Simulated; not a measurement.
YSb, DFT, PBE, all-electron PAW with datasets made for the crystal, scalar-relativistic, run on 1 thread of Arm Neoverse V2 on a shared host.

The cell is COD entry 1537612, as deposited and not checked against the literature; nothing was relaxed. It differs from other determinations. The listed cell was then made from it by scaling, straining or moving an atom.

Command: `dft run input.yaml --threads 1 --pin off --max-ram 2048MiB --backend cpu --events-out ev --progress --plain --runs-dir out`

```yaml
crystal:
  lattice:
    - [0.0, 3.095, 3.095]
    - [3.095, 0.0, 3.095]
    - [3.095, 3.095, 0.0]
  atoms:
    - { symbol: "Y", position: [0.5, 0.5, 0.5] }
    - { symbol: Sb, position: [0.0193861066, 0.0193861066, -0.0193861066] }
kpoints:
  mp_grid: { grid: [11, 11, 11] }
scf:
  occupations: { method: fermi_dirac, width: 0.03 }
hamiltonian:
  xc: pbe
  pseudopotentials: { kind: all_electron, datasets: crystal }
output:
  forces: true
  stress: true
  eigenvalues: true
  efg: { contact_densities: true }
```

Problem. How large is the problem that the program sets up?

Solution. 126 irreducible k-points, 531 plane waves at Γ, 17 bands.

Problem. About how long does it take, and how much memory does it use?

Solution. 24 s of wall time for 9 SCF iterations, with a peak of 0.73 GiB. Times on shared machines scatter by tens of per cent.

Problem. And the same cell and mesh by all-electron LAPW, asked for forces, stress, eigenvalues, on the same hardware?

Solution. 49 s, peak memory 0.46 GiB.

Problem. And the same cell and mesh by frozen-core PAW, asked for forces, stress, eigenvalues, efg, on the same hardware?

Solution. 9.6 s, peak memory 0.47 GiB.
